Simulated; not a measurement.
**Debugging a calculation of Co3Si**

Someone meant to compute Co3Si with PBE, plane waves and PAW and wrote this input.

```yaml
crystal:
  lattice:
    - [4.976470242, 0.0, 0.0]
    - [-2.488235121, 4.3097496507, 0.0]
    - [0.0, 0.0, 3.972794]
  atoms:
    - { symbol: Co, position: [0.167472, 0.334944, 0.75], spin: 1.12 }
    - { symbol: Co, position: [0.665056, 0.832528, 0.75], spin: 1.12 }
    - { symbol: Co, position: [0.167472, 0.832528, 0.75], spin: 1.12 }
    - { symbol: Co, position: [0.832528, 0.665056, 0.25], spin: 1.12 }
    - { symbol: Co, position: [0.334944, 0.167472, 0.25], spin: 1.12 }
    - { symbol: Co, position: [0.832528, 0.167472, 0.25], spin: 1.12 }
    - { symbol: Si, position: [0.6666666667, 0.3333333333, 0.75] }
    - { symbol: Si, position: [0.3333333333, 0.6666666667, 0.25] }
basis:
  ecutwfc: 420
kpoints:
  mp_grid: { grid: [12, 12, 10] }
hamiltonian:
  xc: pbe
scf:
  occupations: { method: gaussian, width: 0.1 }
  max_iter: 1
output:
  forces: true
  stress: true
  eigenvalues: true
  populations: true
magnetization:
  spin_polarized: true
```

Command:

```bash
dft run input.yaml --threads 2 --pin off --max-ram 5120MiB --backend cpu --events-out ev --progress --plain --runs-dir out
```

Output, shortened (HF is the Harris–Foulkes energy, dr2 the density residual in eV):

```text
Pseudopotential: Co, paw, valence charge 17, recommended cutoff 420 eV (normal)
Pseudopotential: Si, paw, valence charge 4, recommended cutoff 420 eV (normal)
Crystal: 8 atoms, lattice volume = 85.206 Å³
Basis set: ecut = 420 eV, 1675 PW (Γ), exchange–correlation on 72×72×54 points (8 copies of the dense FFT grid, shifted against one another)
Bands: 71, of which v1, the nominal top of the filled ones, is band 55 counted from 1 (54 counted from 0)
Symmetry: 24 space group operations
Space group: P63/mmc (ITA 194), of the structure as read, at distance tolerance 4.4e-5 Å
k-points: 114 of 1440
Initial density: superposition of atomic densities
Starting moments: Σ|m| = 6.72 μB on 6 of 8 sites
SCF iter   1: HF=-32025.873023 eV  Δρ=7.54e-2 (↑3.75e-2 ↓7.54e-2) dr2=6.11e0  dr2_m=3.26e-1  M=6.501 μB ∫|m|=6.968 μB
spin=Collinear: Kerker preconditioning applied to the charge; magnetization (m = ρ↑ − ρ↓) channel mixes plain (no charge-response kernel on spin).
Error: did not converge after 1 iterations: dr2 = 6.11e0 (threshold 1.00e-7), under the density mixer `msr1`, which `scf.mixing.algorithm: auto` chose by the deck's other keys (type `scf.mixing.algorithm: msr1` to keep it); raise `scf.max_iter`, which need not help a stalled SCF …
```

Problem. Name the fault and the cure.

Solution. The fault is too few SCF iterations allowed. The limit came before the density residual met its threshold. The cure is a higher or no limit.

The change to the input (which also takes the starting moments of the reference run):

```diff
 crystal:
   atoms:
-    - { symbol: Co, position: [0.167472, 0.334944, 0.75], spin: 1.12 }
-    - { symbol: Co, position: [0.665056, 0.832528, 0.75], spin: 1.12 }
-    - { symbol: Co, position: [0.167472, 0.832528, 0.75], spin: 1.12 }
-    - { symbol: Co, position: [0.832528, 0.665056, 0.25], spin: 1.12 }
-    - { symbol: Co, position: [0.334944, 0.167472, 0.25], spin: 1.12 }
-    - { symbol: Co, position: [0.832528, 0.167472, 0.25], spin: 1.12 }
+    - { symbol: Co, position: [0.167472, 0.334944, 0.75], spin: 1.14 }
+    - { symbol: Co, position: [0.665056, 0.832528, 0.75], spin: 1.14 }
+    - { symbol: Co, position: [0.167472, 0.832528, 0.75], spin: 1.14 }
+    - { symbol: Co, position: [0.832528, 0.665056, 0.25], spin: 1.14 }
+    - { symbol: Co, position: [0.334944, 0.167472, 0.25], spin: 1.14 }
+    - { symbol: Co, position: [0.832528, 0.167472, 0.25], spin: 1.14 }
 scf:
-  max_iter: 1
```

Result of the mended run: a pressure of 0.83 GPa, a largest force of 0.143 eV/Å, no gap, site moments (μB) Co +1.02 (×6), Si -0.07 (×2).

Time of the mended run: 3.2 min on 2 threads of AMD EPYC (Zen 3) (shared host), peak memory 1.2 GiB.